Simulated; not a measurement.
# RhSe₂, one structure, two calculations

Cell: an entry of the Crystallography Open Database (COD) whose atoms were relaxed with PBE, the cell held.

```
CELL_PARAMETERS angstrom
5.98200 0.00000 0.00000
0.00000 5.98200 0.00000
0.00000 0.00000 5.98200
ATOMIC_POSITIONS crystal
Rh 0.00000 0.00000 0.00000
Rh 0.50000 0.00000 0.50000
Rh 0.50000 0.50000 0.00000
Rh 0.00000 0.50000 0.50000
Se 0.37636 0.37636 0.37636
Se 0.12364 0.62364 0.87636
Se 0.87636 0.12364 0.62364
Se 0.62364 0.87636 0.12364
Se 0.62364 0.62364 0.62364
Se 0.87636 0.37636 0.12364
Se 0.12364 0.87636 0.37636
Se 0.37636 0.12364 0.87636
```

Atom numbers follow the list; atoms alike are taken as one site, whose name carries the number of the first.

First run. Method: Kohn–Sham DFT, PBE, plane waves and PAW, scalar-relativistic, 420 eV cutoff, Γ-centred 6×6×6 k-points, Fermi–Dirac smearing 0.05 eV.

```csv
site,atom,V_zz (10²¹ V/m²),η
Rh,1,-2.27,0.00
Se,5,15.77,0.00
```

Second run. The same atoms and settings, except that the functional is r2SCAN and the cutoff is 500 eV.

Q: Given the first result, estimate the second.

A: 

| site | atom | V_zz | η | change of V_zz |
| --- | --- | --- | --- | --- |
| Rh | 1 | -2.05 | 0.00 | +0.22 |
| Se | 5 | 17.35 | 0.00 | +1.58 |

The largest change of V_zz is on Se, from 15.77 to 17.35. In per cent, |V_zz| changes by -10 on Rh, +10 on Se (all sites that start above 2).

The run finds no gap above 0.1 eV (a metal, or nearly one), so the gradients can move by 10 % or more with the k-mesh. Without spin–orbit coupling (the program notes it for Rh) the gradients can shift by some per cent, and by up to a factor of two, as the program warns. With these PAW files V_zz is typically within 2 to 3 % of all-electron values, but misses above 10 % occur on Rh.
For the first run: At this cell the PBE pressure is 7 GPa, so with PBE the cell would grow if it were relaxed.

Timing: of two timed runs behind this (inputs of 12 atoms), the shorter took 99 s of wall time and the longer 2.1 min, on one thread of Arm Neoverse V1. Launch command: `dft run input.yaml --threads 1 --pin off --max-ram 2560MiB --backend cpu --events-out ev --progress --plain --runs-dir out`. The hosts were shared with other jobs. The program was a development build.
